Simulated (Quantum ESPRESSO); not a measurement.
**CdF2: dielectric tensor and Born charges under several settings**

```
Cd F
1.0
     0.00000    2.69400    2.69400
     2.69400    0.00000    2.69400
     2.69400    2.69400    0.00000
Cd F
1 2
Direct
  0.00000 0.00000 0.00000
  0.75000 0.75000 0.75000
  0.25000 0.25000 0.25000
```

All runs used Quantum ESPRESSO 7.5; given cell; cutoff 1388 eV; occupations smeared at first, fixed for the response.

```csv
level,potentials,k mesh (s: shifted),spin,ε∞ (diagonal)
PBE,PseudoDojo 0.4 FR PBE standard,4 × 4 × 4s,"spin-orbit coupling, no magnetisation",2.82
PBE,PseudoDojo 0.4.1 SR PBE standard,6 × 6 × 6s,no spin polarisation,?
```

What stands in the row left open?

ε∞ 2.83.

Of two timed runs behind this (inputs of 3 atoms), the shorter needed 10 min of wall time and the longer 16 min, on one thread of Arm Neoverse V1. The hosts were shared with other jobs.
